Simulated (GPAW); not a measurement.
Runs of GPAW 26.7.0 on CoPd3. Symmetry: Pm-3m, No. 221, cubic system. The conventional cell has a = 3.850 Å, b = 3.850 Å, c = 3.850 Å, α = 90.00°, β = 90.00°, γ = 90.00°. Pd (site symmetry 4/mmm) has 8 Pd at 2.72 Å and 4 Co at 2.72 Å as nearest neighbours. Co (site symmetry m-3m) is surrounded by 12 Pd at 2.72 Å. The cell comes from a database or a generator and needn't be the stable form of this composition.

```csv
cell,target pressure,gap on the mesh (eV),pressure (GPa),moment (μB)
relaxed to 5 GPa,5 GPa,none,4.9,(b)
relaxed to 10 GPa,10 GPa,none,9.8,(a)
relaxed to 20 GPa,20 GPa,none,20.0,2.74
relaxed to 30 GPa,30 GPa,none,30.0,2.67
relaxed,-,none,0.0,3.00
```

Alike in all rows: task relaxation of cell and atoms; level PBEsol; potentials or basis PAW data sets generated in the run's folder for this functional, pw; spin collinear, ferromagnetic start; k mesh 5 × 5 × 5; cutoff (eV) 600; smearing fermi-dirac 0.05 eV.

Problem. Fill in the values left out.

Solution. (a) 2.85; (b) 2.92.

Caveats: each step starts from the last one's moments, so a moment once lost doesn't come back; the real-space grid changes only in steps as the cell moves.

A k mesh can miss the band edges, and the runs leave out spin-orbit coupling on Pd.

A gap of «none» marks a metal or a gap under the smearing width.

Cost: 5 timed runs behind this (PBEsol cell relaxation; inputs of 4 atoms) took 97 s to 2.1 min of wall time each (median 1.8 min), on one thread of AMD EPYC 9R45 (Zen 5). The hosts were shared with other jobs.
